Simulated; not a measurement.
**Ti₃AlC at several levels of theory**

One geometry, relaxed with PBE, and single points on it; plane waves with PAW potentials, scalar-relativistic unless the row names spin-orbit coupling. No spin polarisation. Meshes are on the primitive cell of 5 atoms. Gaps are the least over mesh and band path; pressure is positive in compression. Smearing is Gaussian, 0.10 eV.

```cif
data_structure
_symmetry_space_group_name_H-M 'Pm-3m'
_symmetry_Int_Tables_number 221
_cell_length_a 4.1789
_cell_length_b 4.1789
_cell_length_c 4.1789
_cell_angle_alpha 90.000
_cell_angle_beta 90.000
_cell_angle_gamma 90.000
_cell_volume 72.98
loop_
_atom_site_label
_atom_site_type_symbol
_atom_site_symmetry_multiplicity
_atom_site_Wyckoff_symbol
_atom_site_fract_x
_atom_site_fract_y
_atom_site_fract_z
_atom_site_occupancy
Ti1 Ti 3 c 0.50000 0.50000 0.00000 1
Al1 Al 1 a 0.00000 0.00000 0.00000 1
C1 C 1 b 0.50000 0.50000 0.50000 1
```

```tsv
level	cutoff (eV)	k mesh	gap (eV)	pressure (GPa)	rough cost with bands (core-min)
PBE	420	8×8×8	0	0.0	0.6
```

Task: What do r2SCAN, LDA give on the same cell?

Result:
```
 level cutoff (eV) k mesh gap (eV) pressure (GPa) rough cost with bands (core-min)
r2SCAN          500   8×8×8         0            -1.4                               0.7
   LDA          420   8×8×8         0            -8.2                               0.5
```

Hardware used for the timed runs behind this: one thread of Intel Xeon 6975P-C (Granite Rapids). The hosts were shared with other jobs. The program was a development build.
